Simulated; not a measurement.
TiTe2:

```
Te Ti
1.0
     3.77700    0.00000    0.00000
    -1.88850    3.27098    0.00000
     0.00000    0.00000    6.49800
Te Ti
2 1
Direct
  0.33333 0.66667 0.73720
  0.66667 0.33333 0.26280
  0.00000 0.00000 0.00000
```

| Item | Value |
| --- | --- |
| Program | unnamed code |
| Task | relaxation of cell and atoms |
| Functional | RPBE |
| Dispersion | D3(BJ) |
| Potentials or basis | built-in PAW |
| Cutoff | 420 eV (not typed: the program's choice for these potentials) |
| k mesh | 8 × 8 × 4 |
| Occupations | fermi-dirac, width 0.05 eV |
| Spin | no spin polarisation |

At the start: volume 26.76 Å³/atom.

Problem. Where does the relaxation end?

Solution. It ends after 8 steps and the volume is 18.17 Å³/atom (-32.1 %); space group P-3m1 (No. 164, to 0.05 Å).

The path:
| step | energy change (eV) | largest force (eV/Å) | volume (Å³) |
| --- | --- | --- | --- |
| 1 | 0.0000 | 0.5028 | 80.28 |
| 2 | -0.8831 | 0.9379 | 70.06 |
| 3 | -1.7107 | 0.7308 | 60.86 |
| 4 | -1.8870 | 1.3607 | 52.50 |
| 5 | -1.9924 | 0.1757 | 54.30 |
| 6 | -1.9995 | 0.0378 | 54.63 |
| 7 | -1.9997 | 0.0021 | 54.51 |
| 8 | -1.9948 | 0.0016 | 54.51 |

Final structure:
```yaml
crystal:
  lattice:
    - [3.23939, 0.00000, 0.00000]
    - [-1.61970, 2.80540, 0.00000]
    - [0.00000, 0.00000, 5.99854]
  atoms:
    - { symbol: Te, position: [0.33333, 0.66667, 0.69913] }
    - { symbol: Te, position: [0.66667, 0.33333, 0.30087] }
    - { symbol: Ti, position: [0.00000, 0.00000, 0.00000] }
```

Caveat: the volume moved by over 15 %; the plane-wave basis is chosen anew once the cell has moved, so the energies of steps on either side of that aren't comparable; the volume moved by -32 % from the deposited cell, more than functionals usually miss; the PAW data sets come from PBE, with cores solved anew for the run's functional, which leaves a small shift of forces and pressure.

The RPBE+D3(BJ) cell relaxation behind this (3 atoms in its input) took 12 s on 2 threads of Arm Neoverse V2, with a peak memory of 0.41 GiB. The command was `dft run input.yaml --threads 2 --pin off --max-ram 5120MiB --backend cpu --events-out ev --progress --plain --runs-dir out`. The host was shared, and the program was a development build.
